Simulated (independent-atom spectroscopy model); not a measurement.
## Electron-excited X-ray lines of LiAs

Material: LiAs, density 3.773 g/cm³ (from a cell in the Crystallography Open Database). Simulated for a thin foil from relativistic binary-encounter-Bethe cross sections with tabulated yields, Coster-Kronig feeding and branching; no absorption or detector response. Only a fixed set of main lines is modelled (Kα, Kβ; from Sc Lℓ, Lη, Lα, Lβ1-4,6,15, Lγ1-3; from Gd Mα and Mβ, which are rough), and Siegbahn partners within 80 eV are merged at their weighted mean. Lines under 0.5 % are left out.

Conditions: 60 keV beam, spectrum up to 20 keV.

```
energy (keV)  assignment  relative intensity
       1.120       As Lℓ                 4.7
       1.155       As Lη                 1.8
       1.282    As Lα1,2               100.0
       1.317      As Lβ1                42.2
       1.384    As Lβ3,4                 5.9
      10.532    As Kα1,2                56.5
      11.724    As Kβ1,3                 8.3
```

No peak is listed for Li: its lines are not excited, lie outside the range or fall under the cut.
